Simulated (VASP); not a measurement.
The system is NaFeAs.

```
Na Fe As
1.0
     3.87677    0.00000    0.00000
     0.00000    3.87677    0.00000
     0.00000    0.00000    7.32217
Na Fe As
2 2 2
Cartesian
  0.0000 1.9384 2.6154
  1.9384 0.0000 4.7068
  0.0000 0.0000 0.0000
  1.9384 1.9384 0.0000
  1.9384 0.0000 1.5649
  0.0000 1.9384 5.7573
```

The cell is a database's computed one.

| Quantity | Value |
| --- | --- |
| Program | VASP 6.6.1 |
| Task | relaxation of cell and atoms |
| Functional | PBEsol |
| Potentials or basis | VASP PAW PBE potentials, release 64 (Na_pv, Fe, As) |
| Cutoff | 600 eV |
| k mesh | 10 × 10 × 6 |
| Occupations | methfessel-paxton, width 0.1 eV |
| Spin | collinear spin, ferromagnetic start |
| Starting moments | [0.0, 0.0, 4.0, 4.0, 0.0, 0.0] μB |

At the start: pressure -4.6 GPa; volume 18.34 Å³/atom.

Where does the relaxation end?

Over 23 steps the energy falls by 89.6 meV/atom and the volume is 17.08 Å³/atom (-6.9 %); space group P4/nmm (No. 129, to 0.05 Å); moment 0.12 μB per cell.

Step by step:
```csv
step,energy change (eV),largest force (eV/Å),pressure (GPa),volume (Å³)
1,0.0000,0.7541,-4.57,110.05
2,-0.2650,0.7447,-2.06,101.92
3,-0.2961,0.6017,0.16,99.28
4,-0.2974,0.5759,0.86,98.54
5,-0.3408,0.4876,1.18,98.68
6,-0.4598,0.2777,3.47,99.06
7,-0.4772,0.3491,2.96,99.98
8,-0.4945,0.4949,1.87,102.16
9,-0.5075,0.3242,0.92,102.68
10,-0.5165,0.2046,-0.38,103.53
11,-0.5166,0.2049,-0.55,103.62
12,-0.5199,0.1889,-0.40,103.44
13,-0.5280,0.1421,-0.22,102.91
14,-0.5356,0.0456,0.22,101.85
15,-0.5358,0.0514,0.28,101.71
16,-0.5367,0.0708,-0.01,102.06
17,-0.5368,0.0857,-0.27,102.35
18,-0.5368,0.0800,-0.15,102.25
19,-0.5375,0.0177,0.02,102.24
20,-0.5375,0.0135,0.10,102.24
21,-0.5376,0.0128,-0.05,102.41
22,-0.5376,0.0125,-0.10,102.45
23,-0.5377,0.0089,-0.04,102.47
```

Final structure:
```yaml
crystal:
  lattice:
    - [3.87065, 0.00000, 0.00000]
    - [0.00000, 3.87065, 0.00000]
    - [0.00000, 0.00000, 6.83950]
  atoms:
    - { symbol: Na, position: [0.00000, 0.50000, 0.34823] }
    - { symbol: Na, position: [0.50000, 0.00000, 0.65177] }
    - { symbol: Fe, position: [0.00000, 0.00000, 0.00000] }
    - { symbol: Fe, position: [0.50000, 0.50000, 0.00000] }
    - { symbol: As, position: [0.50000, 0.00000, 0.18522] }
    - { symbol: As, position: [0.00000, 0.50000, 0.81478] }
```

Caveat: the PAW data sets were made with another functional, which shifts forces and pressure a little; the moment fell far below its start of 4 μB, so a state of higher moment may lie lower in energy.

The PBEsol cell relaxation behind this (6 atoms in its input) took 38 min on 2 MPI ranks of Intel Xeon Platinum 8488C (Sapphire Rapids). The command was `mpirun -np 2 vasp_std > vasp.out`. The host was shared with other jobs.
